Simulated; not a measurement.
SrCo2P2: single point with PBEsol

SrCo2P2:

```
Sr Co P
1.0
    -1.89700    1.89700    5.80500
     1.89700   -1.89700    5.80500
     1.89700    1.89700   -5.80500
Sr Co P
1 2 2
Cartesian
  0.0000 0.0000 0.0000
  1.8970 0.0000 2.9025
  0.0000 1.8970 2.9025
  0.0000 0.0000 7.5175
  0.0000 0.0000 4.0925
```

```json
{"Program": "unnamed code", "Task": "single point", "Functional": "PBEsol", "Potentials or basis": "built-in PAW", "Cutoff": "420 eV (not typed: the program's choice for these potentials)", "k mesh": "8 × 8 × 8", "Occupations": "fermi-dirac, width 0.05 eV", "Spin": "collinear spin, ferromagnetic start", "Starting moments": "[0.0, 2.0, 2.0, 0.0, 0.0] μB", "Fixed moment": "4 μB"}
```

The pressure is -1.0 GPa and the largest force is 0.107 eV/Å. The net moment is 4.00 μB per cell. The absolute moment is 4.01 μB per cell and the site moments are Sr +0.11; Co +1.49; P +0.13 μB.

Forces in eV/Å, atoms in the order of the input:
```
Sr   0.000  0.000  0.000
Co   0.000  0.000  0.000
Co   0.000  0.000  0.000
P    0.000  0.000 -0.107
P    0.000  0.000  0.107
```

Stress tensor (GPa, compression positive):
```
-0.04  0.00  0.00
 0.00 -0.04  0.00
 0.00  0.00 -2.87
```

Wall time 15 s on 2 threads of Intel(R) Xeon(R) Platinum 8375C CPU @ 2.90GHz (Ice Lake), on a shared host, peak memory 0.58 GiB.

Caveat: the total moment is fixed, so each spin has its own Fermi level; the PAW data sets come from PBE, with cores solved anew for the run's functional, which leaves a small shift of forces and pressure; the thresholds are loose for stress.
